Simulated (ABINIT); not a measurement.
A run of ABINIT 10.8.3 (patched build):

File run.abi:

```
# Datasets: ground state, then fixed potential
ndtset 2

# Pseudopotentials
pp_dirpath "./"
pseudos "Hf_sc.hgh, Pd_sc.hgh"

# Structure
acell 3.30558441 3.30558441 3.30558441 Angstrom
rprim
     1.0000000000     0.0000000000     0.0000000000
     0.0000000000     1.0000000000     0.0000000000
     0.0000000000     0.0000000000     1.0000000000
ntypat 2
znucl 72 46
natom 2
typat 1 2
xcart
     0.0000000000     0.0000000000     0.0000000000
     3.1233246084     3.1233246084     3.1233246084

# Plane-wave basis
ecut 32.0

# Exchange and correlation
ixc 7

# Bands and occupations
occopt 3
tsmear 0.05 eV

# SCF cycle
nstep 100

# Output
iomode 3
prtwf 0
prteig 0
prtebands 0
enunit 1
prtden1 1

# Dataset 1
kptopt1 1
ngkpt1 8 8 8
nshiftk1 1
shiftk1 0.0 0.0 0.0
nband1 19
tolvrs1 1.0e-10

# Dataset 2: bands along G-X-M-G-R-X
iscf2 -2
getden2 1
nband2 23
nbdbuf2 2
tolwfr2 1.0e-12
kptopt2 -5
ndivsm2 6
prteig2 1
prtvol2 -3
kptbounds2
     0.0000000000     0.0000000000     0.0000000000
     0.0000000000     0.5000000000     0.0000000000
     0.5000000000     0.5000000000     0.0000000000
     0.0000000000     0.0000000000     0.0000000000
     0.5000000000     0.5000000000     0.5000000000
     0.0000000000     0.5000000000     0.0000000000
```

Potentials or basis: HGH LDA semicore.

Run with:

```console
$ abinit run.abi > log 2>&1
```

Hardware: 1 thread of Arm Neoverse V1 (shared host).

Q: Estimate the wall time of this run.

A: Run time: 69 s on 1 thread of Arm Neoverse V1, on a shared host, peak memory 0.1 GiB. Counts: scf iterations 14, mpi ranks 1, k points 35, bands 19, plane waves 2128.
